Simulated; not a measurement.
Density of states of BiSe (Fm-3m, a = 6.163 Å, b = 6.163 Å, c = 6.163 Å, α = 90.00°, β = 90.00°, γ = 90.00°), in states per eV and primitive cell, averaged over bins of 0.3 eV. The calculation used an electronic-structure code, DFT PBE, scalar-relativistic, plane waves, PAW.

Cutoff 420 eV; k points 12×12×12 on the computed 2-atom cell (Γ-centred); Gaussian smearing, width 0.10 eV; no spin polarisation.

The cell is relaxed at this level. The states (both spins) are summed by tetrahedra on a 18×18×18 mesh at the self-consistent density. Energies are bin centres; the table starts no lower than −8 eV and ends at 6 eV, or lower where the solved bands end.

It is a metal at this level.

| E − E_F (eV) | total | Bi 6p | Se 4p | Se 4s | Bi 6s |
| --- | --- | --- | --- | --- | --- |
| -5.90 | 0.29 | 0.14 | 0.15 | 0.00 | 0.00 |
| -5.60 | 0.55 | 0.25 | 0.29 | 0.00 | 0.01 |
| -5.30 | 0.78 | 0.34 | 0.42 | 0.01 | 0.01 |
| -5.00 | 0.97 | 0.40 | 0.54 | 0.01 | 0.01 |
| -4.70 | 1.25 | 0.49 | 0.72 | 0.01 | 0.02 |
| -4.40 | 1.72 | 0.64 | 1.04 | 0.01 | 0.02 |
| -4.10 | 1.90 | 0.66 | 1.18 | 0.02 | 0.03 |
| -3.80 | 1.89 | 0.60 | 1.22 | 0.02 | 0.03 |
| -3.50 | 1.91 | 0.55 | 1.28 | 0.02 | 0.04 |
| -3.20 | 1.96 | 0.50 | 1.38 | 0.02 | 0.05 |
| -2.90 | 1.92 | 0.39 | 1.43 | 0.02 | 0.06 |
| -2.60 | 1.85 | 0.27 | 1.48 | 0.02 | 0.07 |
| -2.30 | 2.10 | 0.21 | 1.70 | 0.01 | 0.15 |
| -2.00 | 0.91 | 0.06 | 0.74 | 0.01 | 0.09 |
| -1.70 | 0.00 | 0.00 | 0.00 | 0.00 | 0.00 |
| -1.40 | 0.00 | 0.00 | 0.00 | 0.00 | 0.00 |
| -1.10 | 0.07 | 0.05 | 0.01 | 0.01 | 0.00 |
| -0.80 | 0.33 | 0.25 | 0.04 | 0.04 | 0.00 |
| -0.50 | 0.96 | 0.75 | 0.10 | 0.09 | 0.01 |
| -0.20 | 1.56 | 1.26 | 0.16 | 0.10 | 0.01 |
| 0.10 | 1.50 | 1.19 | 0.21 | 0.06 | 0.01 |
| 0.40 | 1.30 | 0.97 | 0.25 | 0.04 | 0.01 |
| 0.70 | 1.23 | 0.87 | 0.28 | 0.03 | 0.01 |
| 1.00 | 1.19 | 0.81 | 0.31 | 0.03 | 0.01 |
| 1.30 | 1.20 | 0.79 | 0.34 | 0.02 | 0.01 |
| 1.60 | 1.24 | 0.80 | 0.37 | 0.02 | 0.01 |
| 1.90 | 1.32 | 0.83 | 0.41 | 0.01 | 0.01 |
| 2.20 | 1.59 | 0.98 | 0.50 | 0.01 | 0.01 |
| 2.50 | 2.01 | 1.14 | 0.63 | 0.01 | 0.01 |
| 2.80 | 1.92 | 0.95 | 0.61 | 0.00 | 0.00 |
| 3.10 | 1.16 | 0.59 | 0.43 | 0.00 | 0.00 |
| 3.40 | 1.01 | 0.47 | 0.35 | 0.00 | 0.00 |
| 3.70 | 0.90 | 0.33 | 0.25 | 0.00 | 0.00 |
| 4.00 | 0.71 | 0.18 | 0.13 | 0.00 | 0.00 |
| 4.30 | 0.62 | 0.07 | 0.04 | 0.00 | 0.00 |
| 4.60 | 0.65 | 0.03 | 0.02 | 0.00 | 0.00 |
| 4.90 | 0.85 | 0.03 | 0.01 | 0.00 | 0.00 |
| 5.20 | 0.77 | 0.02 | 0.01 | 0.00 | 0.00 |
| 5.50 | 0.79 | 0.02 | 0.01 | 0.00 | 0.00 |
| 5.80 | 0.91 | 0.02 | 0.01 | 0.00 | 0.00 |

The columns after the total are the Löwdin projections on the occupied valence shells of the potentials. The rest of the total lies in shells that are empty in the free atom, which aren't projected, and between the atoms.

Spin-orbit coupling is left out, which matters for the bands of heavy elements. Spin polarisation was left out, and a magnetic state may lie lower.

Timing: 3 timed runs behind this (inputs of 2 to 3 atoms) needed 9.8 to 31 s of wall time each, on one thread of Intel Xeon Platinum 8259CL (Skylake/Cascade Lake), where recorded. Of these: PBE single point, 31 s. Launch command of the longest: `dft run input.yaml --threads 1 --pin off --max-ram 2560MiB --backend cpu --events-out ev --progress --plain --runs-dir out`. Some hosts were shared, so the times are rough. The program was a development build.
